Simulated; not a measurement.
GeS2 (P4_2/nmc) from a database of computed structures was relaxed with 3 functionals, cell and atoms free, the symmetry of the start kept (meshes: PBE-D3(BJ) 6×6×2, r2SCAN+rVV10 6×6×2, PBE-D4 6×6×2). No spin polarisation and no zero-point or thermal motion.

The PBE-D4 result:
```
Ge S
1.0
     3.48846    0.00000    0.00000
     0.00000    3.48846    0.00000
     0.00000    0.00000   10.78891
Ge S
2 4
Direct
  0.00000 0.00000 0.50000
  0.50000 0.50000 0.00000
  0.00000 0.50000 0.86815
  0.00000 0.50000 0.36815
  0.50000 0.00000 0.63185
  0.50000 0.00000 0.13185
```

Space group P4_2/nmc (No. 137), tetragonal; a = 3.488 Å, c = 10.789 Å in the conventional setting, 21.88 Å³ an atom. Ge has 4 S at 2.25 Å; S has 2 Ge at 2.25 Å.

Q: What lattice does PBE-D3(BJ) give?

A: a = 3.488 Å, c = 10.831 Å; the volume differs by +0.3 % from PBE-D4's. Ge is surrounded by 4 S at 2.25 Å; S is surrounded by 2 Ge at 2.25 Å.

Q: What lattice does r2SCAN+rVV10 give?

A: a = 3.478 Å, c = 10.985 Å; the volume differs by +1.2 % from PBE-D4's. Around Ge lie 4 S at 2.24 Å; around S lie 2 Ge at 2.24 Å.

Wall-clock times with 6 atoms in the input: PBE band structure, 4.3 s; PBE-D4 relaxation, 6.5 s; PBE-D3(BJ) relaxation, 7.8 s; r2SCAN+rVV10 relaxation, 36 s. They ran on 4 threads of Arm Neoverse V1. This isn't a like-for-like benchmark. The hosts were shared, and the program was a development build.
